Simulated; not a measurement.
## AgSbTe2: frozen-core PAW against all-electron methods

```xyz
4
Lattice="2.1449 1.2384 7.0053 -2.1449 1.2384 7.0053 0.0000 -2.4767 7.0053" Properties=species:S:1:pos:R:3 pbc="T T T"
Ag    0.0000    0.0000   10.5080
Sb    0.0000    0.0000    0.0000
Te    0.0000    0.0000    5.2536
Te    0.0000    0.0000   15.7624
```

Atoms are numbered in the order listed.

Structure: COD 4111784, as refined from experiment and not relaxed. Its inner coordinates are ideal values, not refined ones.

Spin–orbit coupling is left out, though it moves levels of the heavy atoms by tenths of an eV or more.

All numbers are computed: DFT, PBE, PAW with the program's default frozen-core files, scalar-relativistic; DFT, PBE, all-electron PAW with datasets made for the crystal, scalar-relativistic; DFT, PBE, all-electron LAPW, scalar-relativistic.

For PAW: a Γ-centred 11×11×11 k mesh, Fermi–Dirac smearing of 0.03 eV, cutoff 420 eV, no spin polarisation. The crystal-made all-electron datasets (AE datasets) take a cutoff of 240 eV at this cell. LAPW targets a basis error of 0.5 meV/atom. The runs share mesh, smearing and spin set-up. Plane-wave (PAW) pressures include the program's estimate of the Pulay term.

Stress and pressure are positive in compression.

Levels count from the Fermi level.

```
                       quantity     PAW  AE datasets    LAPW
                 pressure (GPa)    2.27         2.28    2.28
                stress xx (GPa)    2.37         2.38    2.38
                stress zz (GPa)    2.07         2.08    2.08
         force on Te3, z (eV/Å)  -0.595       -0.596  -0.596
highest filled level at H0 (eV)  -0.675       -0.675  -0.675
  lowest empty level at H0 (eV)   0.365        0.364   0.364
 highest filled level at F (eV)  -0.522       -0.523  -0.523
   lowest empty level at F (eV)   1.085        1.084   1.083
highest filled level at S2 (eV)  -0.760       -0.760  -0.760
  lowest empty level at S2 (eV)   1.103        1.102   1.102
```

Run times: 3 timed runs behind this (inputs of 4 atoms) took 63 s to 3 min of wall time each, on one thread (processor not recorded). The program was a development build.
